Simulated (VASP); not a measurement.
# GaP (P6_3mc) in VASP: further runs

One crystal, GaP, is run at these levels: LDA; tasks: single point.

Program: VASP 6.6.1. These are calculated values, not measurements. Logs are shortened: lines on timing, memory, paths and dates and some standing lists are left out, and cuts for length are marked.

## 1. The crystal as given

The structure is hexagonal, space group P6_3mc (No. 186). The conventional cell has a = 3.842 Å, b = 3.842 Å, c = 6.333 Å, α = 90.00°, β = 90.00°, γ = 120.00°. Around Ga (site symmetry 3m) lie 4 P at 2.36 to 2.37 Å. P (site symmetry 3m) has 4 Ga at 2.36 to 2.37 Å as nearest neighbours.

Measurements of this composition are mostly on another form, of space group No. 216.

## 2. Single point, LDA (the database cell kept)

INCAR reads:

```
SYSTEM = GaP
PREC = Accurate
ENCUT = 520
EDIFF = 1E-6
ISMEAR = 0
SIGMA = 0.02
LREAL = .FALSE.
LASPH = .TRUE.
NELM = 100
ALGO = Fast
ISIF = 2
LWAVE = .FALSE.
LCHARG = .TRUE.
LELF = .TRUE.
LVHAR = .TRUE.
NBANDS = 26
```

KPOINTS reads:

```
regular mesh
0
G
  9 9 4
  0 0 0
```

POSCAR reads:

```
GaP
1.0
    3.8417188846      0.0000000000      0.0000000000
   -1.9208594423      3.3270261483      0.0000000000
    0.0000000000      0.0000000000      6.3329327300
Ga P
2 2
Direct
    0.6666666667      0.3333333333      0.4999874169
    0.3333333333      0.6666666667     -0.0000125831
    0.6666666667      0.3333333333      0.8740125831
    0.3333333333      0.6666666667      0.3740125831
```

Potentials or basis: VASP PAW LDA potentials, release 64 (Ga_d, P).

The run is started by

```sh
> cat potpaw_LDA.64/Ga_d/POTCAR potpaw_LDA.64/P/POTCAR > POTCAR
> mpirun -np 1 vasp_std > vasp.out
```

OUTCAR:

```text
SYSTEM = GaP
   PREC = Accurate
   ENCUT = 520
   EDIFF = 1E-6
   ISMEAR = 0
   LREAL = .FALSE.
   LASPH = .TRUE.
   NELM = 100
   ISIF = 2

 ion  position               nearest neighbor table
   1  0.667  0.333  0.500-   4 2.36   4 2.36   4 2.36   3 2.37
   2  0.333  0.667  1.000-   3 2.36   3 2.36   3 2.36   4 2.37
   3  0.667  0.333  0.874-   2 2.36   2 2.36   2 2.36   1 2.37
   4  0.333  0.667  0.374-   1 2.36   1 2.36   1 2.36   2 2.37

  LATTYP: Found a hexagonal cell.
 ALAT       =     3.8417188846
 C/A-ratio  =     1.6484633364

  Lattice vectors:

 A1 = (   3.8417188846,   0.0000000000,   0.0000000000)
 A2 = (  -1.9208594423,   3.3270261483,   0.0000000000)
 A3 = (   0.0000000000,   0.0000000000,   6.3329327300)

Analysis of symmetry for initial positions (statically):
=====================================================================
 Subroutine PRICEL returns:
 Original cell was already a primitive cell.

 Routine SETGRP: Setting up the symmetry group for a
 hexagonal supercell.

 Subroutine GETGRP returns: Found 12 space group operations
 (whereof  6 operations were pure point group operations)
 out of a pool of 24 trial point group operations.

The static configuration has the point symmetry C_3v.
 The point group associated with its full space group is C_6v.

Analysis of symmetry for dynamics (positions and initial velocities):
=====================================================================
 Subroutine PRICEL returns:
 Original cell was already a primitive cell.

 Routine SETGRP: Setting up the symmetry group for a
 hexagonal supercell.

 Subroutine GETGRP returns: Found 12 space group operations
 (whereof  6 operations were pure point group operations)
 out of a pool of 24 trial point group operations.

The dynamic configuration has the point symmetry C_3v.
 The point group associated with its full space group is C_6v.

 Subroutine INISYM returns: Found 12 space group operations
 (whereof  6 operations are pure point group operations),
 and found     1 'primitive' translations

----------------------------------------------------------------------------------------

                                     Primitive cell

  volume of cell :      80.9444

  direct lattice vectors                    reciprocal lattice vectors
     3.841718885  0.000000000  0.000000000     0.260300150  0.150284361  0.000000000
    -1.920859442  3.327026148  0.000000000     0.000000000  0.300568723  0.000000000
     0.000000000  0.000000000  6.332932730     0.000000000  0.000000000  0.157904725

  length of vectors
     3.841718885  3.841718885  6.332932730     0.300568723  0.300568723  0.157904725

  position of ions in fractional coordinates (direct lattice)
     0.666666667  0.333333333  0.499987417
     0.333333333  0.666666667  0.999987417
     0.666666667  0.333333333  0.874012583
     0.333333333  0.666666667  0.374012583

  ion indices of the primitive-cell ions
   primitive index   ion index
                 1           1
                 2           2
                 3           3
                 4           4

----------------------------------------------------------------------------------------

 KPOINTS: regular mesh

Automatic generation of k-mesh.
 Grid dimensions read from file:
 generate k-points for:    9    9    4

 Generating k-lattice:

  Cartesian coordinates                     Fractional coordinates (reciprocal lattice)
     0.028922239  0.016698262  0.000000000     0.111111111 -0.000000000  0.000000000
     0.000000000  0.033396525  0.000000000     0.000000000  0.111111111  0.000000000
     0.000000000  0.000000000  0.039476181     0.000000000  0.000000000  0.250000000

  Length of vectors
     0.033396525  0.033396525  0.039476181

  Shift w.r.t. Gamma in fractional coordinates (k-lattice)
     0.000000000  0.000000000  0.000000000

 Subroutine IBZKPT returns following result:
 ===========================================

 Found     36 irreducible k-points:

 Following reciprocal coordinates:
            Coordinates               Weight
  0.000000  0.000000  0.000000      1.000000
  0.111111  0.000000  0.000000      6.000000
  0.222222  0.000000  0.000000      6.000000
  0.333333  0.000000  0.000000      6.000000
  0.444444  0.000000  0.000000      6.000000
  0.111111  0.111111  0.000000      6.000000
[... 16 lines left out ...]
  0.333333  0.222222  0.250000     24.000000
  0.333333  0.333333  0.250000      4.000000
 [... further k-points ...]
   k-points           NKPTS =     36   k-points in BZ     NKDIM =     36   number of bands    NBANDS=     26
   number of dos      NEDOS =    301   number of ions     NIONS =      4
   total plane-waves  NPLWV =  43200
   dimension x,y,z NGX =    30 NGY =   30 NGZ =   48
   dimension x,y,z NGXF=    60 NGYF=   60 NGZF=   96
   ions per type =               2   2
   NGX,Y,Z   is equivalent  to a cutoff of  12.98, 12.98, 12.60 a.u.
   NGXF,Y,Z  is equivalent  to a cutoff of  25.96, 25.96, 25.20 a.u.
 SYSTEM =  GaP
   PREC   = accura    normal or accurate (medium, high low for compatibility)
   ISTART =      0    job   : 0-new  1-cont  2-samecut
   ICHARG =      2    charge: 1-file 2-atom 10-const
   ISPIN  =      1    spin polarized calculation?
   LNONCOLLINEAR =      F non collinear calculations
   LSORBIT =      F    spin-orbit coupling
   LASPH  =      T    aspherical Exc in radial PAW
   ENCUT  =  520.0 eV  38.22 Ry    6.18 a.u.   7.14  7.14 11.78*2*pi/ulx,y,z
   NELM   =    100;   NELMIN=  2; NELMDL= -5     # of ELM steps
   EDIFF  = 0.1E-05   stopping-criterion for ELM
   LREAL  =      F    real-space projection
   EDIFFG = 0.1E-04   stopping-criterion for IOM
   NSW    =      0    number of steps for IOM
   IBRION =     -1    ionic relax: 0-MD 1-quasi-New 2-CG
   NFREE  =      0    steps in history (QN), initial steepest desc. (CG)
   ISIF   =      2    stress and relaxation
   ISYM   =      2    0-nonsym 1-usesym 2-fastsym
   POTIM  = 0.5000    time-step for ionic-motion
   TEBEG  =    0.0;   TEEND  =   0.0 temperature during run
   PSTRESS=    0.0 pullay stress
   NELECT =      36.0000    total number of electrons
   NUPDOWN=      -1.0000    fix difference up-down
   EMIN   =  10.00;   EMAX   =-10.00  energy-range for DOS
   EFERMI =   0.00;   METHOD = LEGACY
   ISMEAR =     0;   SIGMA  =   0.02  broadening in eV -4-tet -1-fermi 0-gaus
   EFERMI_NEDOS =   21; number of points for ismear=-14 and -15
   IALGO  =     68    algorithm
   IMIX   =      4    mixing-type and parameters
     AMIX     =   0.40;   BMIX     =  1.00
     AMIX_MAG =   1.60;   BMIX_MAG =  1.00
  volume/ion in A,a.u.               =      20.24       136.56
  Fermi-wavevector in a.u.,A,eV,Ry     =   1.249626  2.361451 21.246389  1.561566
  Thomas-Fermi vector in A             =   2.383658
   LORBIT       =      0    0 simple, 1 ext, 2 COOP (PROOUT), +10 PAW based schemes
   GGA     = CA    functional components
   LHFCALC =     F    Hartree Fock is set to
   AEXX    =    0.0000 exact exchange contribution
   IVDW    =     0    specifies the selected vdW correction
   LEPSILON=     F    determine dielectric tensor
   LRPA    =     F    only Hartree local field effects (RPA)
 non-spin polarized calculation
 RMM-DIIS sequential band-by-band and
 Gauss-broadening in eV      SIGMA  =   0.02
  energy-cutoff  :      520.00
  volume of cell :       80.94
 maximum number of plane-waves:      2208
 NGX is ok and might be reduce to    30
   NGX = 15   NGY = 15   NGZ = 23

 number of electron      35.9999989 magnetization

 Free energy of the ion-electron system (eV)
  ---------------------------------------------------
  ext. energy  EPLUGINS =         0.00000000
  ---------------------------------------------------
  free energy    TOTEN  =       -20.84968646 eV

  energy without entropy =      -20.84968646  energy(sigma->0) =      -20.84968646

 E-fermi :   4.7224     XC(G=0): -10.1609

 val. band max:        4.6053644736   @ k =   0.0000   0.0000   0.0000
 cond. band min:       5.8155164570   @ k =   0.0000   0.0000   0.0000
 fundamental gap:      1.2101519834
 Fermi energy:         4.7223654466

 k-point     1 :       0.0000    0.0000    0.0000
  band No.  band energies     occupation
      1     -10.2805      2.00000
      2     -10.2045      2.00000
      3     -10.1999      2.00000
      4     -10.1999      2.00000
      5     -10.1859      2.00000
      6     -10.1859      2.00000
[... 18 lines left out ...]
     25      10.0470      0.00000
     26      12.5022      0.00000

 k-point     2 :       0.1111    0.0000    0.0000
  band No.  band energies     occupation
      1     -10.2839      2.00000
      2     -10.2112      2.00000
      3     -10.2004      2.00000
      4     -10.1961      2.00000
      5     -10.1815      2.00000
      6     -10.1811      2.00000
[... 18 lines left out ...]
     25      10.5382      0.00000
     26      11.5569      0.00000

 k-point     3 :       0.2222    0.0000    0.0000
  band No.  band energies     occupation
      1     -10.2933      2.00000
      2     -10.2367      2.00000
      3     -10.1923      2.00000
      4     -10.1877      2.00000
      5     -10.1695      2.00000
      6     -10.1693      2.00000
[... 18 lines left out ...]
     25      11.2503      0.00000
     26      11.8081      0.00000

 k-point     4 :       0.3333    0.0000    0.0000
  band No.  band energies     occupation
      1     -10.3044      2.00000
      2     -10.2637      2.00000
      3     -10.1841      2.00000
      4     -10.1808      2.00000
      5     -10.1568      2.00000
      6     -10.1555      2.00000
[... 18 lines left out ...]
     25      11.9879      0.00000
     26      13.2472      0.00000
[... 496 lines left out ...]
      1     -10.2970      2.00000
      2     -10.2755      2.00000
      3     -10.1796      2.00000
      4     -10.1747      2.00000
      5     -10.1595      2.00000
      6     -10.1584      2.00000
[... 18 lines left out ...]
     25      11.0748      0.00000
     26      12.4831      0.00000

 k-point    23 :       0.3333    0.2222    0.2500
  band No.  band energies     occupation
      1     -10.2984      2.00000
      2     -10.2862      2.00000
      3     -10.1790      2.00000
      4     -10.1675      2.00000
      5     -10.1579      2.00000
      6     -10.1548      2.00000
[... 18 lines left out ...]
     25      12.2743      0.00000
     26      12.6294      0.00000

 k-point    24 :       0.3333    0.3333    0.2500
  band No.  band energies     occupation
      1     -10.2925      2.00000
      2     -10.2925      2.00000
      3     -10.1803      2.00000
      4     -10.1595      2.00000
      5     -10.1595      2.00000
      6     -10.1569      2.00000
[... 18 lines left out ...]
     25      12.8173      0.00000
     26      13.0065      0.00000

 [... further k-points ...]

------------------------ aborting loop because EDIFF is reached ----------------------------------------

  FORCE on cell =-STRESS in cart. coord.  units (eV):
  Direction    XX          YY          ZZ          XY          YZ          ZX
  --------------------------------------------------------------------------------------
  -------------------------------------------------------------------------------------
  Total       -1.2645736     -1.2645736     -1.2766951      0.0000000      0.0000000      0.0000000
  in kB      -25.0304140    -25.0304140    -25.2703402      0.0000000      0.0000000      0.0000000
  external PRESSURE =     -25.1103894 kB  Pullay stress =       0.0000000 kB

 VOLUME and BASIS-vectors are now :
 -----------------------------------------------------------------------------
  energy-cutoff  :      520.00
  volume of cell :       80.94
      direct lattice vectors                 reciprocal lattice vectors
     3.841718885  0.000000000  0.000000000     0.260300150  0.150284361  0.000000000
    -1.920859442  3.327026148  0.000000000     0.000000000  0.300568723  0.000000000
     0.000000000  0.000000000  6.332932730     0.000000000  0.000000000  0.157904725

 POSITION                                       TOTAL-FORCE (eV/Angst)
 -----------------------------------------------------------------------------------
      1.92086      1.10901      3.16639        -0.000000      0.000000      0.000263
     -0.00000      2.21802      6.33285         0.000000     -0.000000      0.000263
      1.92086      1.10901      5.53506         0.000000     -0.000000     -0.000263
     -0.00000      2.21802      2.36860        -0.000000      0.000000     -0.000263
 -----------------------------------------------------------------------------------
    total drift:                               -0.000000     -0.000000      0.000470

  FREE ENERGIE OF THE ION-ELECTRON SYSTEM (eV)
  ---------------------------------------------------
  free  energy   TOTEN  =       -20.8496864575 eV

  energy  without entropy=      -20.8496864575  energy(sigma->0) =      -20.84968646
```

Run time: 77 s. Hardware: 1 thread of Intel Xeon Platinum 8375C at 2.90GHz (Ice Lake), shared host; peak memory 0.2 GiB.

What came out:

| Quantity | Value |
| --- | --- |
| Free energy | -20.8497 eV |
| Pressure | -2.5 GPa |
| Band gap on the k mesh | 1.21 eV, direct |

Levels at points of the mesh, in eV from the valence-band top:
| k point | band 14 | band 15 | band 16 | band 17 | band 18 | band 19 | band 20 | band 21 | band 22 | band 23 |
| --- | --- | --- | --- | --- | --- | --- | --- | --- | --- | --- |
| (0.00, 0.00, 0.00) | -1.26 | -1.26 | -0.18 | 0.00 | 0.00 | 1.21 | 1.65 | 3.55 | 3.55 | 3.93 |
| (0.00, 0.00, 0.50) | -4.08 | -0.71 | -0.71 | -0.71 | -0.71 | 1.99 | 1.99 | 4.33 | 4.33 | 4.33 |

Caveat: an odd mesh through Γ misses points on the zone boundary, where band edges often lie.

## 3. Single point, LDA

Changes to INCAR since step 2:

```diff
@@ -12,5 +12,3 @@
 LWAVE = .FALSE.
-LCHARG = .TRUE.
-LELF = .TRUE.
-LVHAR = .TRUE.
+LCHARG = .FALSE.
 NBANDS = 26
```

KPOINTS reads:

```
Automatic mesh
0
G
  9 9 4
  0 0 0
```

POSCAR is that of step 2.

Potentials or basis: VASP PAW LDA potentials, release 64 (Ga_d, P).

The run is started by

```sh
> cat potpaw_LDA.64/Ga_d/POTCAR potpaw_LDA.64/P/POTCAR > POTCAR
> mpirun -np 1 vasp_std > vasp.out
```

It took 68 s on 1 thread of Intel Xeon Platinum 8375C at 2.90GHz (Ice Lake), shared host; peak memory 0.2 GiB.

It converged, with:

* Free energy: -20.8497 eV
* Pressure: -2.5 GPa
* Band gap on the k mesh: 1.21 eV, direct

Levels at points of the mesh, in eV from the valence-band top:
```
           k point  band 14  band 15  band 16  band 17  band 18  band 19  band 20  band 21  band 22  band 23
(0.00, 0.00, 0.00)    -1.26    -1.26    -0.18     0.00     0.00     1.21     1.65     3.55     3.55     3.93
(0.00, 0.00, 0.50)    -4.08    -0.71    -0.71    -0.71    -0.71     1.99     1.99     4.33     4.33     4.33
```

Caveat: an odd mesh through Γ misses points on the zone boundary, where band edges often lie.
